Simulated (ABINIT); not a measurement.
# NbRu (Pm-3m) in ABINIT: further runs

One crystal, NbRu, is run at these levels: LDA; tasks: relaxation of cell and atoms, single point.

Program: ABINIT 10.8.3 (patched build). These are calculated values, not measurements. Logs are shortened: lines on timing, memory, paths and dates and some standing lists are left out, and cuts for length are marked. The log counts tension as positive stress, the text compression.

## (1) The crystal as given

It takes space group Pm-3m (No. 221, cubic). Conventional cell: a = 3.184 Å, b = 3.184 Å, c = 3.184 Å, α = 90.00°, β = 90.00°, γ = 90.00°. Around Ru (site symmetry m-3m) lie 8 Nb at 2.76 Å. Nb (site symmetry m-3m) is surrounded by 8 Ru at 2.76 Å.

## (2) Relaxation of cell and atoms, LDA

Input file run.abi:

```
# Pseudopotentials
pp_dirpath "./"
pseudos "Ru.upf, Nb.upf"

# Structure
acell 3*1.0
rprim
     6.0168879808     0.0000000000     0.0000000000
     0.0000000000     6.0168879808     0.0000000000
     0.0000000000     0.0000000000     6.0168879808
ntypat 2
znucl 44 41
natom 2
typat 1 2
chkprim 0
chksymtnons 0
tolsym 1.0e-6
xred
            1/2            1/2            1/2
            0.0            0.0            0.0

# Plane-wave basis
ecut 40.0
ecutsm 0.5

# k points
kptopt 1
ngkpt 6 6 6
nshiftk 1
shiftk 0.0 0.0 0.0

# Exchange and correlation
ixc 7

# Bands and occupations
nband 19
occopt 3
tsmear 0.00183747

# SCF cycle
nstep 80
tolvrs 1.0e-12

# Output
iomode 3
prteig 0
prtebands 0
prtwf 0
prtden 0

# Relaxation
ionmov 22
optcell 2
ntime 50
tolmxf 2.0e-5
dilatmx 1.08
```

Potentials or basis: PseudoDojo NC SR LDA v0.4 stringent.

Started as:

```sh
> abinit run.abi > log 2>&1
```

run.abo:

```text
.Version 10.8.3 of ABINIT
 Symmetries : space group Pm -3 m (#221); Bravais cP (primitive cubic)
================================================================================
 Values of the parameters that define the memory need of the present run
     intxc =       0    ionmov =      22      iscf =       7    lmnmax =       6
     lnmax =       6     mgfft =      40  mpssoang =       3    mqgrid =    3001
     natom =       2  nloc_mem =       1    nspden =       1   nspinor =       1
    nsppol =       1      nsym =      48    n1xccc =    2501    ntypat =       2
    occopt =       3   xclevel =       1
       mpw =        3346          nfft =       64000          nkpt =          20
================================================================================
================================================================================

--------------------------------------------------------------------------------
------------- Echo of variables that govern the present computation ------------
--------------------------------------------------------------------------------
 -outvars: echo values of preprocessed input variables --------
            acell      1.0000000000E+00  1.0000000000E+00  1.0000000000E+00 Bohr
              amu      1.01070000E+02  9.29063800E+01
          chkprim           0
      chksymtnons           0
          dilatmx      1.08000000E+00
             ecut      4.00000000E+01 Hartree
           ecutsm      5.00000000E-01 Hartree
           ionmov          22
              ixc           7
         kptrlatt        6    0    0      0    6    0      0    0    6
          kptrlen      3.61013279E+01
            natom           2
            nband          19
            ngfft          40      40      40
             nkpt          20
            nstep          80
             nsym          48
            ntime          50
           ntypat           2
           occopt           3
          optcell           2
           prtden           0
        prtebands           0
           prteig           0
            prtwf           0
            rprim      6.0168879808E+00  0.0000000000E+00  0.0000000000E+00
                       0.0000000000E+00  6.0168879808E+00  0.0000000000E+00
                       0.0000000000E+00  0.0000000000E+00  6.0168879808E+00
          spgroup         221
           tolmxf      2.00000000E-05
           tolsym      1.00000000E-06
           tolvrs      1.00000000E-12
           tsmear      1.83747000E-03 Hartree
            typat      1  2
           xangst      1.5919999989E+00  1.5919999989E+00  1.5919999989E+00
                       0.0000000000E+00  0.0000000000E+00  0.0000000000E+00
            xcart      3.0084439904E+00  3.0084439904E+00  3.0084439904E+00
                       0.0000000000E+00  0.0000000000E+00  0.0000000000E+00
             xred      5.0000000000E-01  5.0000000000E-01  5.0000000000E-01
                       0.0000000000E+00  0.0000000000E+00  0.0000000000E+00
            znucl       44.00000   41.00000

================================================================================

 chkinp: Checking input parameters for consistency.

================================================================================
== DATASET  1 ==================================================================

--- !DatasetInfo
iteration_state: {dtset: 1, }
dimensions: {natom: 2, nkpt: 20, mband: 19, nsppol: 1, nspinor: 1, nspden: 1, mpw: 3346, }
cutoff_energies: {ecut:  40.0, pawecutdg:  -1.0, }
electrons: {nelect:   2.90000000E+01, charge:   0.00000000E+00, occopt:   3.00000000E+00, tsmear:   1.83747000E-03, }
meta: {optdriver: 0, ionmov: 22, optcell: 2, iscf: 7, paral_kgb: 0, }
...

 Exchange-correlation functional for the present dataset will be:
  LDA: Perdew-Wang 92 LSD fit to Ceperley-Alder data - ixc=7
  J.P.Perdew and Y.Wang, PRB 45, 13244 (1992)

 Real(R)+Recip(G) space primitive vectors, cartesian coordinates (Bohr,Bohr^-1):
 R(1)=  6.0168880  0.0000000  0.0000000  G(1)=  0.1661989  0.0000000  0.0000000
 R(2)=  0.0000000  6.0168880  0.0000000  G(2)=  0.0000000  0.1661989  0.0000000
 R(3)=  0.0000000  0.0000000  6.0168880  G(3)=  0.0000000  0.0000000  0.1661989
 Unit cell volume ucvol=  2.1782904E+02 bohr^3
 Angles (23,13,12)=  9.00000000E+01  9.00000000E+01  9.00000000E+01 degrees

 getcut: wavevector=  0.0000  0.0000  0.0000  ngfft=  40  40  40
         ecut(hartree)=     46.656   => boxcut(ratio)=   2.16207

--- Pseudopotential description ------------------------------------------------
- pspini: atom type   1  psp file is ./Ru.upf
  44.00000  16.00000  180309                  znucl, zion, pspdat
12 -1012 2 -1 1548                            pspcod,pspxc,lmax,lloc,mmax
     nproj     2     2     2

- pspini: atom type   2  psp file is ./Nb.upf
  41.00000  13.00000  180309                  znucl, zion, pspdat
12 -1012 2 -1 1640                            pspcod,pspxc,lmax,lloc,mmax
     nproj     2     2     2

   1.04174721E+03                                ecore*ucvol(ha*bohr**3)
--------------------------------------------------------------------------------

================================================================================

=== [ionmov=22] Limited-memory Broyden-Fletcher-Goldfarb-Shanno method
================================================================================

--- Iteration: ( 1/50) Internal Cycle: (1/1)
--------------------------------------------------------------------------------

---SELF-CONSISTENT-FIELD CONVERGENCE--------------------------------------------

--- !BeginCycle
iteration_state: {dtset: 1, itime: 1, icycle: 1, }
solver: {iscf: 7, nstep: 80, nline: 4, wfoptalg: 0, }
tolerances: {tolvrs: 1.00E-12, }
...

     iter   Etot(hartree)      deltaE(h)  residm     vres2
 ETOT  1  -163.35262887639    -1.634E+02 2.371E-01 2.471E+02
 ETOT  2  -163.34727864587     5.350E-03 1.310E-02 7.908E+02
 ETOT  3  -163.30968952527     3.759E-02 1.070E-02 1.178E+03
 ETOT  4  -163.48477055459    -1.751E-01 2.773E-03 6.937E+00
 ETOT  5  -163.48576180192    -9.912E-04 8.956E-04 2.140E-02
 ETOT  6  -163.48576469189    -2.890E-06 8.393E-04 3.327E-03
 ETOT  7  -163.48576523528    -5.434E-07 5.966E-04 4.052E-07
 ETOT  8  -163.48576523605    -7.720E-10 5.491E-04 2.395E-07
 ETOT  9  -163.48576523613    -8.276E-11 3.423E-04 9.282E-09
 ETOT 10  -163.48576523614    -5.087E-12 3.109E-04 3.490E-12
 ETOT 11  -163.48576523615    -7.248E-12 1.828E-04 3.888E-13
[... 348 lines left out ...]
 Gradient of E wrt nuclear positions in reduced coordinates (gred)
  0.00000000000000E+00  0.00000000000000E+00  0.00000000000000E+00
  0.00000000000000E+00  0.00000000000000E+00  0.00000000000000E+00
 Scale of Primitive Cell (acell) [bohr]
  5.90383750963005E+00  5.90383750963005E+00  5.90383750963005E+00
 Real space primitive translations (rprimd) [bohr]
  5.90383750963005E+00  0.00000000000000E+00  0.00000000000000E+00
  0.00000000000000E+00  5.90383750963005E+00  0.00000000000000E+00
  0.00000000000000E+00  0.00000000000000E+00  5.90383750963005E+00
 Unitary Cell Volume (ucvol) [Bohr^3]=  2.05780011845878E+02
 Angles (23,13,12)= [degrees]
  9.00000000000000E+01  9.00000000000000E+01  9.00000000000000E+01
 Lengths [Bohr]
  5.90383750963005E+00  5.90383750963005E+00  5.90383750963005E+00
 Stress tensor in cartesian coordinates (strten) [Ha/bohr^3]
  1.69489116005894E-08  0.00000000000000E+00  0.00000000000000E+00
  0.00000000000000E+00  1.69489115867116E-08  0.00000000000000E+00
  0.00000000000000E+00  0.00000000000000E+00  1.69489115867116E-08
 Total energy (etotal) [Ha]= -1.63488695870986E+02

 Difference of energy with previous step (new-old):
           Absolute (Ha)=-1.50298E-06
           Relative     =-9.19319E-09

 At Broyd/MD step   4, gradients are converged :
  max grad (force/stress) = 1.6949E-06 < tolmxf= 2.0000E-05 ha/bohr (free atoms)

================================================================================

 ----iterations are completed or convergence reached----

 Mean square residual over all n,k,spin=   28.219E-09; max=  10.638E-06
 reduced coordinates (array xred) for    2 atoms
       0.500000000000      0.500000000000      0.500000000000
       0.000000000000      0.000000000000      0.000000000000
 rms dE/dt=  0.0000E+00; max dE/dt=  0.0000E+00; dE/dt below (all hartree)
    1       0.000000000000      0.000000000000      0.000000000000
    2       0.000000000000      0.000000000000      0.000000000000

 cartesian coordinates (angstrom) at end:
    1      1.56208813242553     1.56208813242553     1.56208813242553
    2      0.00000000000000     0.00000000000000     0.00000000000000

 cartesian forces (hartree/bohr) at end:
    1     -0.00000000000000    -0.00000000000000    -0.00000000000000
    2     -0.00000000000000    -0.00000000000000    -0.00000000000000
 frms,max,avg= 0.0000000E+00 0.0000000E+00   0.000E+00  0.000E+00  0.000E+00 h/b

 cartesian forces (eV/Angstrom) at end:
    1     -0.00000000000000    -0.00000000000000    -0.00000000000000
    2     -0.00000000000000    -0.00000000000000    -0.00000000000000
 frms,max,avg= 0.0000000E+00 0.0000000E+00   0.000E+00  0.000E+00  0.000E+00 e/A
 length scales=  5.903837509630  5.903837509630  5.903837509630 bohr
              =  3.124176264851  3.124176264851  3.124176264851 angstroms
 Fermi (or HOMO) energy (hartree) =   0.62615   Average Vxc (hartree)=  -0.51877
 Eigenvalues (hartree) for nkpt=  20  k points:
 kpt#   1, nband= 19, wtk=  0.00463, kpt=  0.0000  0.0000  0.0000 (reduced coord)
  -2.05653   -1.40828   -0.95554   -0.95554   -0.95554   -0.52339   -0.52339   -0.52339
   0.34118    0.40308    0.40308    0.53774    0.53774    0.53774    0.65891    0.65891
   0.76149    0.76149    0.76149
      occupation numbers for kpt#   1
   2.00000    2.00000    2.00000    2.00000    2.00000    2.00000    2.00000    2.00000
   2.00000    2.00000    2.00000    2.00000    2.00000    2.00000    0.00000    0.00000
   0.00000    0.00000    0.00000
 prteigrs : prtvol=0 or 1, do not print more k-points.

--- !EnergyTerms
iteration_state     : {dtset: 1, itime: 4, icycle: 1, }
comment             : Components of total free energy in Hartree
kinetic             :  5.07716559027700E+01
hartree             :  2.27346305743299E+01
xc                  : -3.00727494536405E+01
Ewald energy        : -1.30377639103364E+02
psp_core            :  5.06243148491638E+00
local_psp           : -9.70269090001284E+01
non_local_psp       :  1.54208589860364E+01
internal            : -1.63487720609080E+02
'-kT*entropy'       : -9.75261905825016E-04
total_energy        : -1.63488695870986E+02
total_energy_eV     : -4.44875405019713E+03
band_energy         : -9.33979290249002E+00
...

 Cartesian components of stress tensor (hartree/bohr^3)
  sigma(1 1)=  1.69489116E-08  sigma(3 2)=  0.00000000E+00
  sigma(2 2)=  1.69489116E-08  sigma(3 1)=  0.00000000E+00
  sigma(3 3)=  1.69489116E-08  sigma(2 1)=  0.00000000E+00

-Cartesian components of stress tensor (GPa)         [Pressure= -4.9865E-04 GPa]
- sigma(1 1)=  4.98654195E-04  sigma(3 2)=  0.00000000E+00
- sigma(2 2)=  4.98654195E-04  sigma(3 1)=  0.00000000E+00
- sigma(3 3)=  4.98654195E-04  sigma(2 1)=  0.00000000E+00

== END DATASET(S) ==============================================================
================================================================================

 -outvars: echo values of variables after computation  --------
            acell      5.9038375096E+00  5.9038375096E+00  5.9038375096E+00 Bohr
           etotal     -1.6348869587E+02
            fcart     -0.0000000000E+00 -0.0000000000E+00 -0.0000000000E+00
                      -0.0000000000E+00 -0.0000000000E+00 -0.0000000000E+00
           strten      1.6948911601E-08  1.6948911587E-08  1.6948911587E-08
                       0.0000000000E+00  0.0000000000E+00  0.0000000000E+00
           xangst      1.5620881324E+00  1.5620881324E+00  1.5620881324E+00
                       0.0000000000E+00  0.0000000000E+00  0.0000000000E+00
             xred      5.0000000000E-01  5.0000000000E-01  5.0000000000E-01
                       0.0000000000E+00  0.0000000000E+00  0.0000000000E+00
 Calculation completed.
```

Run time: 2 min. Hardware: 1 thread of Arm Neoverse V2, shared host; peak memory 0.09 GiB.

Results:

* Free energy: -4448.7541 eV
* Relaxed volume: 15.25 Å³/atom
* Relaxed cell: a = 3.124 Å, b = 3.124 Å, c = 3.124 Å, α = 90.00°, β = 90.00°, γ = 90.00°
* Space group after relaxing (to 0.05 Å): Pm-3m (No. 221)
* Energy gained by relaxing: 39.9 meV/atom
* Ionic steps: 4
* Pressure after relaxing: 0.0 GPa
* Band gap on the k mesh: none (metal or under the smearing width)

Step by step:
```tsv
step	energy change (eV)	largest force (eV/Å)	pressure (GPa)	volume (Å³)
1	0.0000	0.0000	-13.60	32.28
2	-0.0740	0.0000	-3.94	30.95
3	-0.0797	0.0000	0.34	30.45
4	-0.0797	0.0000	0.00	30.49
```

Final structure:
```
Ru Nb
1.0
     3.12418    0.00000    0.00000
     0.00000    3.12418    0.00000
     0.00000    0.00000    3.12418
Ru Nb
1 1
Direct
  0.50000 0.50000 0.50000
  0.00000 0.00000 0.00000
```

LDA usually gives volumes a few per cent too small. Zero-point motion and thermal expansion aren't in these numbers.

## (3) Single point, LDA (cell relaxed)

Input file run.abi:

```
# Pseudopotentials
pp_dirpath "./"
pseudos "Ru.upf, Nb.upf"

# Structure
acell 3*1.0 Angstrom
rprim
     3.1241762700     0.0000000000     0.0000000000
     0.0000000000     3.1241762700     0.0000000000
     0.0000000000     0.0000000000     3.1241762700
ntypat 2
znucl 44 41
natom 2
typat 1 2
xred
     0.5000000000     0.5000000000     0.5000000000
     0.0000000000     0.0000000000     0.0000000000
chkprim 0
chksymtnons 0
tolsym 1.0e-6

# Plane-wave basis
ecut 40.0

# k points
kptopt 1
ngkpt 6 6 6
nshiftk 1
shiftk 0.0 0.0 0.0

# Exchange and correlation
ixc 7

# Bands and occupations
nband 19
occopt 3
tsmear 0.00183747

# SCF cycle
nstep 100
tolvrs 1.0e-10

# Output
iomode 3
prtwf 0
prteig 0
prtebands 0
prtvol 2
prtden 1
prtvha 1
prtvclmb 1
prtpot 1
prtelf 1
```

Potentials or basis: PseudoDojo NC SR LDA v0.4 stringent.

Started as:

```sh
> abinit run.abi > log 2>&1
```

Wall time 22 s (1 thread of Arm Neoverse V2, shared host); peak memory 0.07 GiB.

Results (log left out):

```yaml
Free_energy: -4448.7544 eV
Pressure: -0.2 GPa
Band_gap_on_the_k_mesh: none (metal or under the smearing width)
Valence_electrons_inside_the_program's_atomic_spheres: Ru 12.90; Nb 9.37
```

Levels at points of the mesh, in eV from the Fermi level:
| k point | band 10 | band 11 | band 12 | band 13 | band 14 | band 15 | band 16 | band 17 | band 18 | band 19 |
| --- | --- | --- | --- | --- | --- | --- | --- | --- | --- | --- |
| (0.00, 0.00, 0.00) | -6.07 | -6.07 | -2.41 | -2.41 | -2.41 | 0.89 | 0.89 | 3.68 | 3.68 | 3.68 |
| (0.50, 0.00, 0.00) | -4.17 | -4.02 | -2.52 | -2.28 | -2.28 | -1.33 | -0.26 | -0.26 | 1.15 | 1.82 |
| (0.50, 0.50, 0.00) | -5.82 | -4.18 | -4.18 | -0.24 | 0.13 | 1.26 | 1.26 | 1.45 | 3.45 | 4.10 |
| (0.50, 0.50, 0.50) | -3.55 | -3.55 | -3.01 | -3.01 | -3.01 | -0.16 | -0.16 | 3.61 | 3.61 | 7.34 |
